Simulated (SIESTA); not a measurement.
The system is GaAgSe2.

```xyz
8
Lattice="-2.9960 2.9960 5.4415 2.9960 -2.9960 5.4415 2.9960 2.9960 -5.4415" Properties=species:S:1:pos:R:3 pbc="T T T"
Ag    0.0000    2.9960    2.7207
Ag    0.0000    0.0000    0.0000
Se    1.4980   -1.2685    4.0811
Se    1.2685    1.4980    6.8019
Se    1.4980    4.2646   -1.3604
Se    1.7275    1.4980    1.3604
Ga    2.9960    0.0000    2.7207
Ga    0.0000    0.0000    5.4415
```

| Quantity | Value |
| --- | --- |
| Program | SIESTA 5.4.2 |
| Task | single point |
| Functional | PBE |
| Potentials or basis | PseudoDojo 0.4 standard (PBE files) |
| Basis | DZP (energy shift 0.002 Ry; radii capped at 9.5 bohr) |
| Grid cutoff | 800 Ry |
| Energy shift | 0.002 Ry |
| k mesh | 6 × 6 × 6 |
| Occupations | fermi-dirac, width 0.05 eV |
| Spin | no spin polarisation |

On this cell: pressure 5.9 GPa; largest force 0.714 eV/Å; band gap on the k mesh 0.60 eV, direct.

The same run follows on a disturbed copy (atoms moved at random, drawn with an rms of 0.05 Å):

```
Ag Se Ga
1.0
    -2.99605    2.99605    5.44150
     2.99605   -2.99605    5.44150
     2.99605    2.99605   -5.44150
Ag Se Ga
2 4 2
Direct
  0.74943 0.25420 0.49443
  0.00655 0.00123 0.00283
  0.17191 0.62801 0.04392
  0.86294 0.82898 0.44718
  0.57958 0.13632 0.96389
  0.37484 0.41661 0.53533
  0.25939 0.75625 0.50795
  0.49877 0.49472 0.99358
```

Q: What changes?

A: The energy moves by +24.3 meV/atom; pressure 6.4 GPa; largest force 1.579 eV/Å; band gap on the k mesh 0.67 eV, direct.

Forces in eV/Å, atoms in the order of the input:
```
Ag   0.065  0.294 -0.118
Ag   0.002 -0.222 -0.055
Se   0.128 -1.039 -0.227
Se   0.916  0.654  0.683
Se  -0.720  1.390 -0.208
Se  -0.720  0.154 -0.153
Ga   0.131 -0.598 -0.379
Ga   0.198 -0.632  0.457
```

Stress tensor (GPa, compression positive):
```
 6.68  0.13  1.23
 0.13  6.47 -0.60
 1.23 -0.60  6.04
```

Caveats: semicore shells carry a single zeta, which can move pressures by several GPa and volumes by a few percent; the basis of atomic orbitals isn't converged, which shifts pressures, moduli and gaps.

Timing: of two timed runs behind this (PBE single point; inputs of 8 atoms), the shorter took 3.2 min of wall time and the longer 3.3 min, on one thread of Arm Neoverse V2. Launch command: `siesta GaAgSe2.fdf > GaAgSe2.out 2>&1`. The hosts were shared with other jobs.
